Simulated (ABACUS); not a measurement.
Crystal: Nd.

```
Nd
1.0
    -2.07547    2.07547    2.07547
     2.07547   -2.07547    2.07547
     2.07547    2.07547   -2.07547
Nd
1
Cartesian
  0.0000 0.0000 0.0000
```

This isn't the form of Nd at room conditions, which is double hcp.

| Item | Value |
| --- | --- |
| Program | ABACUS 3.10.1 |
| Task | single point |
| Functional | PBE |
| Potentials or basis | PseudoDojo NC SR 0.4.1 PBE standard, lanthanides 3+ (f in core) |
| Cutoff | 1361 eV |
| Density cutoff | 5442 eV |
| Basis | DZP LCAO (the cutoffs set its grid) |
| k mesh | 9 × 9 × 9 |
| Occupations | fermi-dirac, width 0.05 eV |
| Spin | collinear spin, ferromagnetic start |
| Starting moments | [1.0] μB |

On this cell: net moment 0.26 μB per cell; site moments Nd +0.26 μB; band gap on the k mesh none (metal or under the smearing width).

The same run follows on a disturbed copy (cell strained at random at fixed volume):

```
Nd
1.0
    -2.10593    2.05570    2.07595
     2.04240   -2.10896    2.06568
     2.10587    2.10890   -2.12921
Nd
1
Direct
  0.99119 0.00194 0.98349
```

Problem. What does the disturbed cell give?

Solution. The energy (extrapolated to zero smearing) moves by +3.1 meV/atom; net moment 0.18 μB per cell; site moments Nd +0.18 μB; band gap on the k mesh none (metal or under the smearing width).

Caveats: the atomic orbitals were generated for these runs and aren't a published set; the magnetic or orbital state may not be the lowest; all typed moments are zero, and the program then starts from 1 μB on every atom; spin-orbit coupling is left out, which moves the levels of the heavy elements; the 4f electrons are frozen in the core as for a trivalent ion, so they carry no moment and show no levels; the basis of atomic orbitals isn't converged, which shifts pressures, moduli and gaps.

Of two timed runs behind this (PBE single point), the shorter took 9.6 s of wall time and the longer 26 s, on 4 MPI ranks of AMD EPYC 7B13 (Zen 3). Launch command: `OMP_NUM_THREADS=1 mpirun -np 4 abacus > log`. The hosts were shared, so the times are rough.
